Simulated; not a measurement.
**GeSe polymorphs, one row open**

Theory: DFT PBE, scalar-relativistic, plane waves, PAW. Settings: cutoff 420 eV, Γ-centred meshes spaced at most about 0.3 Å⁻¹, and about 0.25 Å⁻¹ or finer for metals (2π included), Gaussian smearing. No spin polarisation.

All energies are static (0 K, no zero-point motion). Rows are sorted by volume; energies count from the lowest form computed. Coordination counts Se atoms around Ge (those within 1.25 times the shortest such distance or 1.15 times the sum of covalent radii; the shortest distance is added where it is long for a bond). The table shows 5 of 11 forms computed.

```tsv
row	form	source	atoms	coordination	V (Å³/atom)	gap on mesh (eV)	ΔE (meV/atom)
1	Cmmm	invented	4	Ge 3	22.3	0	228
2	rock salt type, Fm-3m	Materials Project	2	Ge 6	22.7	0.05	13
3	tungsten carbide type, P-6m2	invented	2	Ge 6 from 2.9 Å	23.0	0	?
4	GeS type, Pnma	COD	8	Ge 3	24.6	0.88	0
5	P-3m1	invented	4	Ge 1	28.7	0	407
```

The cell of row 3:

```cif
data_structure
_symmetry_space_group_name_H-M 'P-6m2'
_symmetry_Int_Tables_number 187
_cell_length_a 3.8013
_cell_length_b 3.8013
_cell_length_c 3.6710
_cell_angle_alpha 90.000
_cell_angle_beta 90.000
_cell_angle_gamma 120.000
_cell_volume 45.94
loop_
_atom_site_label
_atom_site_type_symbol
_atom_site_symmetry_multiplicity
_atom_site_Wyckoff_symbol
_atom_site_fract_x
_atom_site_fract_y
_atom_site_fract_z
_atom_site_occupancy
Ge1 Ge 1 a 0.00000 0.00000 0.00000 1
Se1 Se 1 f 0.66667 0.33333 0.50000 1
```

Q: How far above the lowest form does the open row lie?

A: 181 meV/atom, which puts it above row 2 and below row 1. Counting Se atoms around Ge, row 3 has Ge 6 from 2.9 Å and the lowest form (row 4) has Ge 3.

The lowest form is a structure that the Crystallography Open Database (COD) lists.

Weakly bound directions are ill-defined at this level, which has no dispersion term (Pnma), and this can change margins and order among such cells. Kohn–Sham gaps at this level usually fall short of measured ones. The zero gap of P-6m2 may come from the functional, which often closes small gaps. Cells relaxed within their symmetry can be saddle points. Some structure types and database cells were kept out of the candidates from the start, so a known form may be missing.
